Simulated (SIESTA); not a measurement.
ZnSnO3 under changes of volume

One of the cells (11.757 Å³/atom); the others are scaled copies at fixed shape and fractional positions:

```xyz
10
Lattice="2.6754 1.5447 4.7415 -2.6754 1.5447 4.7415 0.0000 -3.0893 4.7415" Properties=species:S:1:pos:R:3 pbc="T T T"
Sn    0.0000    0.0000    7.1385
Sn    0.0000    0.0000    0.0262
Zn    0.0000    0.0000   11.1530
Zn    0.0000    0.0000    4.0408
O     0.7643   -1.4300    5.7499
O     0.8562    1.3769    5.7499
O    -1.6205    0.0531    5.7499
O    -1.0549   -1.4916    8.1207
O    -0.7643    1.6594    8.1207
O     1.8192   -0.1678    8.1207
```

The cell comes from a database or a generator and needn't be the stable form of this composition.

- Program: SIESTA 5.4.2
- Functional: LDA
- Potentials or basis: PseudoDojo 0.4 standard (LDA files)
- Basis: DZP (energy shift 0.003 Ry; two zetas on semicore shells)
- Grid cutoff: 800 Ry
- Energy shift: 0.003 Ry
- k mesh: 4 × 4 × 4
- Occupations: fermi-dirac, width 0.05 eV
- Spin: no spin polarisation

```tsv
volume (Å³/atom)	energy over the lowest point (meV/atom)	pressure (GPa)	gap on the mesh (eV)	largest force (eV/Å)
11.052	0.03	2.2	1.48	0.400
11.287	0.00	-2.1	1.32	0.356
11.522	?	?	?	?
11.757	16.95	-9.2	1.02	0.284
11.992	32.62	-12.1	0.88	0.255
12.227	52.34	-14.7	0.75	0.231
```

**Question.** What does the run at 11.522 Å³/atom give?

**Answer.** Energy over the lowest point 5.88 meV/atom; pressure -5.8 GPa; gap on the mesh 1.16 eV; largest force 0.318 eV/Å.

Worked out: A Birch-Murnaghan fit of order 3 (a polynomial in V^(-2/3)) to the other rows has its minimum at 11.17 Å³/atom with B0 = V·E''(V) = 203 GPa and B' = 5.0 at fixed shape and positions, which overstates the stiffness. It gives 5.87 meV/atom at 11.522 Å³/atom, against the run's 5.88, and -dE/dV = -5.9 GPa, against -5.8. A straight line through the other rows of the gap, of slope -7.25 eV per unit of ln V (its deformation potential), gives 1.17 eV, against the run's 1.16.

Energies are extrapolated to zero smearing.

Caveats: short orbitals over semicore shells can move pressures by several GPa; the valence orbitals were made in a potential fitted to the semicore shell under them, which widens gaps by tenths of an eV or more; spin-orbit coupling is left out, which moves the levels of the heavy elements; the basis of atomic orbitals isn't converged, which shifts pressures, moduli and gaps.

Run times: 6 timed runs behind this (LDA single point; inputs of 10 atoms) took 9 to 12 min of wall time each (median 9.8 min), on one thread of Intel Xeon at 2.5 GHz (Skylake/Cascade Lake). Launch command of the longest: `siesta < ZnSnO3.fdf > ZnSnO3.out 2>&1`. The hosts were shared, so the times are rough.
